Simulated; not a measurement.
## ZrTiN2 under changes of volume

One of the cells (11.124 Å³/atom); the others are scaled copies at fixed shape and fractional positions:

```
Zr Ti N
1.0
     3.15874    0.00000    0.00000
     0.00000    3.15874    0.00000
     0.00000    0.00000    4.45966
Zr Ti N
1 1 2
Direct
  0.00000 0.00000 0.00000
  0.50000 0.50000 0.50000
  0.50000 0.50000 0.00000
  0.00000 0.00000 0.50000
```

The cell comes from a database or a generator and needn't be the stable form of this composition.

```yaml
Program: an electronic-structure code
Functional: PBE
Potentials_or_basis: built-in PAW
Cutoff: "420 eV (not typed: the program's choice for these potentials)"
k_mesh: 8 × 8 × 6
Occupations: fermi-dirac, width 0.05 eV
Spin: no spin polarisation
```

| volume (Å³/atom) | energy over the lowest point (meV/atom) | pressure (GPa) |
| --- | --- | --- |
| 10.457 | 23.37 | 14.7 |
| 10.679 | 7.48 | 8.3 |
| 10.902 | 0.00 | 2.6 |
| 11.124 | ? | ? |
| 11.347 | 6.91 | -7.2 |
| 11.569 | 19.87 | -11.3 |
| 11.792 | 38.31 | -15.1 |

Task: What does the run at 11.124 Å³/atom give?

Result: Energy over the lowest point 0.05 meV/atom; pressure -2.5 GPa.

Worked out: A Birch-Murnaghan fit of order 3 (a polynomial in V^(-2/3)) to the other rows has its minimum at 11.01 Å³/atom with B0 = V·E''(V) = 255 GPa and B' = 4.3 at fixed shape and positions, which overstates the stiffness. It gives 0.06 meV/atom at 11.124 Å³/atom, against the run's 0.05, and -dE/dV = -2.6 GPa, against -2.5.

Energies are extrapolated to zero smearing.

Run times: 7 timed runs behind this (PBE single point; inputs of 4 atoms) took 1.3 to 1.8 s of wall time each (median 1.7 s), on 2 threads of Arm Neoverse V2. Launch command: `dft run input.yaml --threads 2 --pin off --max-ram 5120MiB --backend cpu --events-out ev --progress --plain --runs-dir out`. The hosts were shared, so the times are rough. The program was a development build.
